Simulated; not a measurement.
What a change of settings does to a run on NbIr3

The geometry is COD entry 1538111, unchecked; take it as a test cell.

First run: DFT, PBE, all-electron LAPW, scalar-relativistic.

Command: `dft run input.yaml --threads 1 --pin off --max-ram 3072MiB --backend cpu --events-out ev --progress --plain --runs-dir out` The run took 2.8 min on 1 thread of Arm Neoverse V1, with other jobs on the host.

```yaml
crystal:
  lattice:
    - [3.89, 0.0, 0.0]
    - [0.0, 3.89, 0.0]
    - [0.0, 0.0, 3.89]
  atoms:
    - { symbol: Nb, position: [0.0, 0.0, 0.0] }
    - { symbol: Ir, position: [0.0, 0.5, 0.5] }
    - { symbol: Ir, position: [0.5, 0.0, 0.5] }
    - { symbol: Ir, position: [0.5, 0.5, 0.0] }
kpoints:
  mp_grid: { grid: [9, 9, 9] }
  band_path:
    path:
      - [0.0, 0.0, 0.0]
      - [0.0, 0.5, 0.0]
      - [0.5, 0.5, 0.0]
      - [0.0, 0.0, 0.0]
      - [0.5, 0.5, 0.5]
      - [0.0, 0.5, 0.0]
      - [0.5, 0.5, 0.5]
      - [0.5, 0.5, 0.0]
    npoints: 14
scf:
  occupations: { method: fermi_dirac, width: 0.03 }
hamiltonian:
  xc: pbe
  pseudopotentials: { kind: all_electron, lapw: { basis_error: 0.001 } }
output:
  forces: true
  stress: true
  eigenvalues: true
  populations: true
  dos: { projected: true, de: 0.2, e_range: [-14, 8] }
```

Result: converged; pressure 7.98 GPa; no gap on the k mesh; 11 SCF iterations.

No spin–orbit coupling, which matters for the heavy atoms here.

The input is then changed:

```diff
@@ -24,6 +24,7 @@
 scf:
   occupations: { method: fermi_dirac, width: 0.03 }
+  convergence: { dr2_threshold: 1.0e-11 }
 hamiltonian:
-  xc: pbe
+  xc: r2scan
   pseudopotentials: { kind: all_electron, lapw: { basis_error: 0.001 } }
 output:
@@ -32,4 +33,3 @@
   eigenvalues: true
   populations: true
-  dos: { projected: true, de: 0.2, e_range: [-14, 8] }
```

Question: What does the second run give?

Answer: It converged; pressure 2.58 GPa; no gap on the k mesh; 18 SCF iterations.
